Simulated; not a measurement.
A surface is cut from this relaxed crystal of MoS$_{2}$:

```
Mo S
1.0
     3.14090    0.00000    0.00000
    -1.57045    2.72010    0.00000
     0.00000    0.00000   21.56850
Mo S
2 4
Cartesian
  1.5705 0.9067 3.1439
  0.0000 1.8134 18.4246
  0.0000 1.8134 4.7019
  1.5705 0.9067 19.9841
  0.0000 1.8134 1.5844
  1.5705 0.9067 16.8666
```

Miller indices refer to the conventional cell of P-3m1 (No. 164), a = 3.141 Å, b = 3.141 Å, c = 21.568 Å, α = 90.00°, β = 90.00°, γ = 120.00°. The bulk's gap is 1.37 eV.

The (001) slab of 8 planes, 33.7 Å thick with 15 Å of vacuum as cut; outer planes S (top) and S (bottom).

The calculation used DFT PBEsol, scalar-relativistic, plane waves, PAW. Plane waves to 420 eV, a k mesh through Γ of 9×9×1 on the computed 8-atom cell and Gaussian smearing (0.05 eV); no spin polarisation. The cell repeats along c with a dipole correction in the vacuum.

The slab isn't stoichiometric (MoS3), so its surface energy depends on the chemical potentials; it is given with the excess atoms taken from the element's standard state, a limit at which the compound may itself be unstable, so the figure can be too low. This cut of an insulator is polar or leaves open shells, so the slab is metallic here; real surfaces compensate by reconstruction or adsorbates.

Results for the relaxed slab:

| Quantity | Value |
| --- | --- |
| Surface energy with the excess atoms taken from the elements | 3.88 J/m² |
| Gap of the slab on the mesh | none (metal or semimetal) |
| Work function | 7.02 eV |

Relaxation lowers the energy by 0.000 J/m² a face; the largest move is 0.025 Å.

```csv
plane (bottom to top),atoms,"spacing to next, bulk (Å)",relaxed (Å),change (%)
1,S,12.165,12.183,+0.2
2,S,1.558,1.558,0.0
3,Mo,1.559,1.558,-0.1
4,S,3.169,3.122,-1.5
5,S,1.559,1.558,-0.1
6,Mo,1.558,1.558,0.0
7,S,12.165,12.184,+0.2
8,S,,,
```

Each cell of MoS2 holds layers, and where no dispersion correction was added their binding is poorly described.

The reference crystal is a form of MoS2, which isn't its usual structure.

Cost: 5 of the runs behind this took 0.53 to 34 s of wall time each (median 15 s), on 1 to 8 threads of AMD EPYC 9R45 (Zen 5), where recorded. Of these: PBEsol single point (8 atoms), 15 s on one thread; PBEsol relaxation (8 atoms), 22 s on one thread; PBEsol cell relaxation (6 atoms), 34 s on one thread. Launch command of the longest: `dft run input.yaml --threads 1 --pin off --max-ram 2560MiB --backend cpu --events-out ev --progress --plain --runs-dir out`. The times give a sense of scale, and aren't a controlled comparison. Some hosts were shared, and the program was a development build.
